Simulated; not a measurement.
## RbCl: changes ranked by their effect on the pressure

```
CELL_PARAMETERS angstrom
3.74200 0.00000 0.00000
0.00000 3.74200 0.00000
0.00000 0.00000 3.74200
ATOMIC_POSITIONS crystal
Rb 0.00000 0.00000 0.00000
Cl 0.50000 0.50000 0.50000
```

Atom numbers follow the list: Rb1, Cl2.

The geometry is COD entry 1011313, unchecked; take it as a test cell.

Method: DFT, PBE, all-electron LAPW, scalar-relativistic.

Sampling and basis: a Γ-centred 7×7×7 k mesh, Fermi–Dirac smearing of 0.02 eV, basis error target 0.25 meV/atom, no spin polarisation.

In this reference run the pressure is 5.5 GPa (positive in compression). Each change below is made alone, on the same k mesh, with fractional coordinates held unless an atom is moved; x, y and z are the Cartesian axes.

Task: One change shifts the pressure by +0.9 GPa. Which?
A. volume scaled by 1.02
B. volume scaled by 0.98
C. z strained by -4 % at fixed volume
D. x and y strained by +1.5 %, z held

Result: B. The others give: z strained by -4 % at fixed volume, 0.0 GPa; x and y strained by +1.5 %, z held, -1.1 GPa; volume scaled by 1.02, -0.8 GPa.

Cost: 5 timed runs behind this (inputs of 2 atoms) took 4.5 to 8 s of wall time each (median 7.9 s), on one thread of Arm Neoverse V2 (where recorded). Some hosts were shared with other jobs. The program was a development build.
